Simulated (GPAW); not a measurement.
NbIr:

```
Ir Nb
1.0
     2.85035    0.00000    0.00000
     0.00000    2.85035    0.00000
     0.00000    0.00000    3.86100
Ir Nb
1 1
Direct
  0.00000 0.00000 0.00000
  0.50000 0.50000 0.50000
```

Program: GPAW 26.7.0. Alike in all runs: task single point; no spin polarisation; cell as given; k mesh 9 × 9 × 7; cutoff (eV) 600; smearing fermi-dirac 0.05 eV.

**Question.** Order these runs on this cell by their pressure, lowest first.
A. level r2SCAN; potentials or basis GPAW PAW data sets (gpaw-data 1.2.1), pw
B. level BLYP; potentials or basis PAW data sets generated in the run's folder for this functional, pw; eigensolver davidson
C. level SCAN; potentials or basis GPAW PAW data sets (gpaw-data 1.2.1), pw
D. level PW91; potentials or basis PAW data sets generated in the run's folder for this functional, pw
E. level LDA; potentials or basis the program's PAW data sets (release 1.2.1) made for this functional, pw

**Answer.** E (-8.9 GPa), C (-3.5 GPa), A (2.9 GPa), D (5.3 GPa), B (15.6 GPa).

Caveats: the PAW data sets were made with another functional, which shifts forces and pressure a little (some runs).

Runs at the PBE level aren't shown here.

Wall time of the runs with 2 atoms in the input: LDA single point, 41 s; BLYP single point, 44 s; PW91 single point, 49 s; r2SCAN single point, 2.4 min; SCAN single point, 2.6 min. They ran on one thread of Arm Neoverse V1. Each time covers all that its run computed. The hosts were shared with other jobs.
